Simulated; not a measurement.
## Ir on a Si site in ZrSiO₄

Theory: DFT PBE, scalar-relativistic, plane waves, PAW. (420 eV cutoff, 2×2×2 k-mesh, Gaussian smearing of 0.01 eV, collinear spin)

Host crystal, relaxed:

```xyz
12
Lattice="-3.3388 3.3388 3.0117 3.3388 -3.3388 3.0117 3.3388 3.3388 -3.0117" Properties=species:S:1:pos:R:3 pbc="T T T"
Zr    0.0000    0.0000    0.0000
Zr    0.0000    3.3388    1.5059
Si    0.0000    0.0000    3.0117
Si    3.3388    0.0000    1.5059
O     3.3388    2.1117   -1.0862
O     4.5658    0.0000    0.4196
O     2.1117    0.0000    0.4196
O     0.0000    1.2271    1.9255
O     2.1117    3.3388    1.0862
O     3.3388    1.2271    2.5921
O     3.3388   -1.2271    2.5921
O     1.2271    0.0000    4.0980
```

Supercell of 36 atoms, rows in host cell vectors: 0 1 1; -1 0 -1; -1 -2 0. Atoms relax at the host's cell from a start displaced at random by 0.05 Å near the defect, so other minima may exist. The cell is small, so energies carry finite-size errors of tenths of an eV. The host's Kohn–Sham gap is 4.59 eV. Atoms are taken from and returned to the elements' standard states. Charged cells are corrected for image charges with the computed static dielectric tensor (mean 13.6) and aligned with the host's potential at far atoms (alignment terms reach 0.64 eV; the program doubts the alignment in some charges, where it is up to 0.64 eV). No band-filling term is added, and the Fermi level counts from the host's valence band top.

Spin-orbit coupling is left out, which matters for the bands and energies of heavy elements. Starting moments were lost in some runs.

Defect: Ir on a Si site set at (0.500, 0.500, 0.000) of the host cell. In charge -1 some atom moved by up to 0.8 Å, so the relaxed defect can differ in kind from the start. Before relaxation its nearest neighbours are 4 O at 1.64 Å.

| charge | E_f at the valence band top (eV) | over the neutral state (eV) | moment (μB) | largest move (Å) | atoms near the site |
| --- | --- | --- | --- | --- | --- |
| +1 | 8.65 | -1.21 | 2.00 | 0.34 | 4 O at 1.82 Å |
| 0 | 9.86 | 0.00 | 1.00 | 0.33 | 1 O at 1.84 Å, 1 O at 1.85 Å, 2 O at 1.88 Å |
| -1 | 12.28 | 2.41 | 0.00 | 0.81 | 1 O at 1.88 Å, 2 O at 1.98 Å, 1 O at 1.99 Å, 1 O at 2.20 Å, 1 Zr at 2.85 Å |

Among the charges computed the stable one is +1 at the valence band top, changing to 0 at 1.21 eV, changing to -1 at 2.41 eV.

Run times: 8 of the runs behind this took 1.4 s to 16 min of wall time each (median 25 s), on 1 to 4 threads of Intel Xeon at 2.5 GHz (Skylake/Cascade Lake), where recorded. Of these: PBE single point, 7.6 s on 4 threads; PBE relaxation (3 runs), 5.1 to 16 min each on 4 threads. Launch command of the longest: `dft run input.yaml --threads 4 --pin off --max-ram 10240MiB --backend cpu --events-out ev --progress --plain --runs-dir out`. Each time covers all that its run computed. Some machines were shared with other jobs. The program was a development build.
